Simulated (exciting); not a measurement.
Crystal: InRh.

```xyz
2
Lattice="3.1960 0.0000 0.0000 0.0000 3.1960 0.0000 0.0000 0.0000 3.1960" Properties=species:S:1:pos:R:3 pbc="T T T"
In    1.5980    1.5980    1.5980
Rh    0.0000    0.0000    0.0000
```

```yaml
Program: exciting sodium
Task: single point
Functional: PBEsol
Potentials_or_basis: all-electron LAPW+lo, shipped species files, valence relativity iora*
rgkmax: 9
k_mesh: 8 × 8 × 8
Occupations: fermi-dirac, width 0.05 eV
Spin: no spin polarisation
gmaxvr_cutoff_of_density_and_potential: 14 1/bohr
lmaxapw_and_lmaxmat: 10
lmaxvr: 8
nempty: 14
Valence_relativity: iora*
epsengy: 1e-05 Ha
epspot: 1e-05 Ha
maxscl: 60
Muffin-tin_radii: In 2.3, Rh 2.3 bohr
```

On this cell: largest force zero by symmetry; band gap on the k mesh none (metal or under the smearing width).

The same run follows on a disturbed copy (atoms moved at random, drawn with an rms of 0.05 Å):

```
In Rh
1.0
     3.19600    0.00000    0.00000
     0.00000    3.19600    0.00000
     0.00000    0.00000    3.19600
In Rh
1 1
Direct
  0.47901 0.49434 0.48482
  0.99671 0.98685 0.99456
```

What does the disturbed cell give?

The energy (extrapolated to zero smearing) moves by +7.4 meV/atom; largest force 0.436 eV/Å; band gap on the k mesh none (metal or under the smearing width).

Forces on the atoms (eV/Å):
```
In   0.357 -0.153  0.198
Rh  -0.357  0.153 -0.198
```

Caveats: the free energy is that total less TS from the occupations.

Timing: of two timed runs behind this (PBEsol single point; inputs of 2 atoms), the shorter took 1.7 min of wall time and the longer 13 min, on one thread of Arm Neoverse V1. Launch command: `OMP_NUM_THREADS=1 exciting_smp`. The hosts were shared, so the times are rough.
